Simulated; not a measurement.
MgGeP₂ (P-4m2) from a database of computed structures (r2SCAN geometry), in the program:

```yaml
crystal:
  lattice:
    - [3.85164, 0.00000, 0.00000]
    - [0.00000, 3.85164, 0.00000]
    - [0.00000, 0.00000, 5.92178]
  atoms:
    - { symbol: Mg, position: [0.00000, 0.00000, 0.00000] }
    - { symbol: Ge, position: [0.50000, 0.50000, 0.50000] }
    - { symbol: P, position: [0.00000, 0.50000, 0.26926] }
    - { symbol: P, position: [0.50000, 0.00000, 0.73074] }
```

G0W0@r2SCAN with 330 empty bands, a screening cutoff of 140 eV and a 4×4×2 mesh (PAW, contour deformation) gives 1.055 eV over the mesh points, from an r2SCAN gap of 0.575 eV; it sums over 347 bands with 343 plane waves in the screening and a wave cutoff of 500 eV. G0W0 here is at a finite number of bands, screening cutoff and k mesh, not at the basis limit. No spin polarisation and no zero-point or thermal motion.

(1) Estimate the gap with frequency model Godby-Needs pole.

(2) Estimate the gap with empty bands 142, screening cutoff 80 eV.

(3) Estimate the gap with empty bands 607, screening cutoff 210 eV.

(4) Estimate the gap with starting point HSE06.

## Answers

(1) 1.109 eV (+0.054 eV), from a Kohn-Sham gap of 0.575 eV.

(2) 1.051 eV (-0.004 eV), from a Kohn-Sham gap of 0.575 eV.

(3) 1.041 eV (-0.014 eV), from a Kohn-Sham gap of 0.575 eV.

(4) 1.330 eV (+0.275 eV), from a Kohn-Sham gap of 1.052 eV.

Spin-orbit coupling is left out.

Timing: 5 timed runs behind this (inputs of 4 atoms) took 29 s to 7.9 min of wall time each (median 2.2 min), on 2 threads of Arm Neoverse V2. Launch command: `dft run input.yaml --threads 2 --pin off --max-ram 3686MiB --backend cpu --events-out ev --progress --plain --runs-dir out`. The hosts were shared, and the program was a development build.
